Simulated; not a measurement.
TaSe2:

```
CELL_PARAMETERS angstrom
3.50985 0.00000 0.00000
-1.75492 3.03962 0.00000
0.00000 0.00000 6.59960
ATOMIC_POSITIONS crystal
Ta 0.00000 0.00000 0.00000
Se 0.33333 0.66667 0.24661
Se 0.66667 0.33333 0.75339
```

The cell is a database's computed one.

* Program: an electronic-structure code
* Task: relaxation of cell and atoms
* Functional: revPBE
* Dispersion: D3(BJ)
* Potentials or basis: built-in PAW
* Cutoff: 420 eV (not typed: the program's choice for these potentials)
* k mesh: 9 × 9 × 4
* Occupations: fermi-dirac, width 0.05 eV
* Spin: no spin polarisation

At the start: volume 23.47 Å³/atom.

Task: How do energy, volume and symmetry change on relaxing?

Result: It ends after 6 steps and the volume is 20.20 Å³/atom (-13.9 %); space group P-3m1 (No. 164, to 0.05 Å).

Step by step:
```tsv
step	energy change (eV)	largest force (eV/Å)	volume (Å³)
1	0.0000	0.3826	70.41
2	-0.1280	0.5115	61.44
3	-0.1876	0.1572	60.75
4	-0.1893	0.0723	60.34
5	-0.1899	0.0014	60.61
6	-0.1889	0.0016	60.61
```

Final structure:
```
Ta Se
1.0
     3.41054    0.00000    0.00000
    -1.70527    2.95361    0.00000
     0.00000    0.00000    6.01729
Ta Se
1 2
Direct
  0.00000 0.00000 0.00000
  0.33333 0.66667 0.27876
  0.66667 0.33333 0.72124
```

Caveat: the plane-wave basis is chosen anew once the cell has moved, so the energies of steps on either side of that aren't comparable; the PAW data sets come from PBE, with cores solved anew for the run's functional, which leaves a small shift of forces and pressure.

Timing: the revPBE+D3(BJ) cell relaxation behind this (3 atoms in its input) took 4 s of wall time on 2 threads of AMD EPYC 9R45 (Zen 5), with a peak memory of 0.46 GiB. Launch command: `dft run input.yaml --threads 2 --pin off --max-ram 5632MiB --backend cpu --events-out ev --progress --plain --runs-dir out`. The host was shared with other jobs. The program was a development build.
